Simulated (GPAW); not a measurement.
CdS (Greenockite):

```xyz
4
Lattice="4.1500 0.0000 0.0000 -2.0750 3.5940 0.0000 0.0000 0.0000 6.7370" Properties=species:S:1:pos:R:3 pbc="T T T"
Cd    2.0750    1.1980    3.3685
Cd    0.0000    2.3960    0.0000
S     2.0750    1.1980    5.8949
S     0.0000    2.3960    2.5264
```

- Program: GPAW 26.7.0
- Task: relaxation of cell and atoms
- Functional: AM05
- Dispersion: D4
- Potentials or basis: PAW data sets generated in the run's folder for this functional
- Cutoff: 600 eV
- Basis: pw
- k mesh: 5 × 5 × 3
- Occupations: fermi-dirac, width 0.05 eV
- Spin: no spin polarisation

At the start: pressure -1.8 GPa; volume 25.12 Å³/atom.

**Question.** Where does the relaxation end?

**Answer.** Over 15 steps the energy falls by 4.3 meV/atom and the volume is 24.32 Å³/atom (-3.2 %); space group P6_3mc (No. 186, to 0.05 Å).

Step by step:
```
step  energy change (eV)  largest force (eV/Å)  pressure (GPa)  volume (Å³)
   1              0.0000                0.0613           -1.77       100.48
   2             -0.0024                0.0545           -1.66       100.27
   3             -0.0065                0.0415           -1.44        99.87
   4             -0.0111                0.0234           -1.12        99.30
   5             -0.0150                0.0027           -0.71        98.61
   6             -0.0170                0.0177           -0.24        97.83
   7             -0.0166                0.0295            0.27        97.05
   8             -0.0167                0.0284            0.26        97.06
   9             -0.0167                0.0268            0.25        97.07
  10             -0.0168                0.0244            0.24        97.09
  11             -0.0169                0.0206            0.22        97.12
  12             -0.0169                0.0165            0.20        97.16
  13             -0.0170                0.0120            0.17        97.20
  14             -0.0171                0.0073            0.14        97.24
  15             -0.0171                0.0022            0.10        97.30
```

Final structure:
```xyz
4
Lattice="4.1030 0.0000 0.0000 -2.0515 3.5533 0.0000 0.0000 0.0000 6.6735" Properties=species:S:1:pos:R:3 pbc="T T T"
Cd    2.0515    1.1844    3.3315
Cd    0.0000    2.3689   -0.0053
S     2.0515    1.1844    5.8446
S     0.0000    2.3689    2.5078
```

Caveat: the real-space grid changes only in steps as the cell moves.

Time and hardware: the AM05+D4 cell relaxation behind this (4 atoms in its input) needed 8.1 min of wall time on one thread of Arm Neoverse V1. The host was shared with other jobs.
